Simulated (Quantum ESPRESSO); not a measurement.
# BaO under changes of volume

One of the cells (20.797 Å³/atom); the others are scaled copies at fixed shape and fractional positions:

```
Ba O
1.0
     0.00000    2.75000    2.75000
     2.75000    0.00000    2.75000
     2.75000    2.75000    0.00000
Ba O
1 1
Cartesian
  0.0000 0.0000 0.0000
  2.7500 2.7500 2.7500
```

| Quantity | Value |
| --- | --- |
| Program | Quantum ESPRESSO 7.5 |
| Functional | PBE |
| Dispersion | D3(BJ) |
| Potentials or basis | PseudoDojo 0.4.1 SR PBE standard |
| Cutoff | 1143 eV |
| Density cutoff | 4572 eV |
| k mesh | 8 × 8 × 8 |
| Occupations | fermi-dirac, width 0.05 eV |
| Spin | no spin polarisation |

```csv
volume (Å³/atom),energy over the lowest point (meV/atom),pressure (GPa),gap on the mesh (eV)
19.549,41.31,7.9,1.69
19.965,23.55,5.8,1.78
20.381,?,?,?
20.797,3.42,2.1,1.94
21.213,0.00,0.5,2.01
21.629,0.40,-0.9,2.07
22.045,4.22,-2.1,2.13
```

Problem. What does the run at 20.381 Å³/atom give?

Solution. Energy over the lowest point 11.11 meV/atom; pressure 3.8 GPa; gap on the mesh 1.86 eV.

Worked out: A Birch-Murnaghan fit of order 3 (a polynomial in V^(-2/3)) to the other rows has its minimum at 21.37 Å³/atom with B0 = V·E''(V) = 72 GPa and B' = 4.6. It gives 11.11 meV/atom at 20.381 Å³/atom, against the run's 11.11, and -dE/dV = 3.8 GPa, against 3.8. A parabola through the other rows of the gap, of slope 3.9 eV per unit of ln V (its deformation potential) there, gives 1.86 eV, against the run's 1.86.

Energies are extrapolated to zero smearing.

Caveats: this release of the barium file is off; spin-orbit coupling is left out, which moves the levels of the heavy elements.

A mesh can miss the band edges.

Time and hardware: 7 timed runs behind this (PBE+D3(BJ) single point; inputs of 2 atoms) took 30 to 32 s of wall time each (median 31 s), on one thread of Arm Neoverse V1. Launch command: `OMP_NUM_THREADS=1 pw.x -in pw.in > pw.out`. The hosts were shared with other jobs.
